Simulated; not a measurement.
Ti3Nb under changes of volume

One of the cells (17.655 Å³/atom); the others are scaled copies at fixed shape and fractional positions:

```
Nb Ti
1.0
     4.13343    0.00000    0.00000
     0.00000    4.13343    0.00000
     0.00000    0.00000    4.13343
Nb Ti
1 3
Direct
  0.00000 0.00000 0.00000
  0.50000 0.50000 0.00000
  0.50000 0.00000 0.50000
  0.00000 0.50000 0.50000
```

The cell comes from a database or a generator and needn't be the stable form of this composition.

| Quantity | Value |
| --- | --- |
| Program | unnamed code |
| Functional | r2SCAN |
| Potentials or basis | built-in PAW |
| Cutoff | 500 eV (not typed: the program's choice for these potentials) |
| k mesh | 7 × 7 × 7 |
| Occupations | fermi-dirac, width 0.05 eV |
| Spin | no spin polarisation |

```tsv
volume (Å³/atom)	energy over the lowest point (meV/atom)	pressure (GPa)
16.596	22.14	7.8
16.949	8.61	4.7
17.302	1.40	2.0
17.655	0.00	-0.6
18.008	4.01	-3.0
18.361	13.01	-5.1
18.715	?	?
```

Question: What does the run at 18.715 Å³/atom give?

Answer: Energy over the lowest point 26.62 meV/atom; pressure -7.1 GPa.

Worked out: A Birch-Murnaghan fit of order 3 (a polynomial in V^(-2/3)) to the other rows has its minimum at 17.57 Å³/atom with B0 = V·E''(V) = 124 GPa and B' = 2.9. It gives 26.67 meV/atom at 18.715 Å³/atom, against the run's 26.62, and -dE/dV = -7.2 GPa, against -7.1.

Energies are extrapolated to zero smearing.

Caveats: the PAW data sets come from PBE, with cores solved anew for the run's functional, which leaves a small shift of forces and pressure.

Timing: 7 timed runs behind this (r2SCAN single point; inputs of 4 atoms) needed 3 to 4.4 s of wall time each (median 3.5 s), on 2 threads of Intel Xeon Platinum 8375C (Ice Lake). Launch command: `dft run input.yaml --threads 2 --pin off --max-ram 5632MiB --backend cpu --events-out ev --progress --plain --runs-dir out`. The hosts were shared with other jobs. The program was a development build.
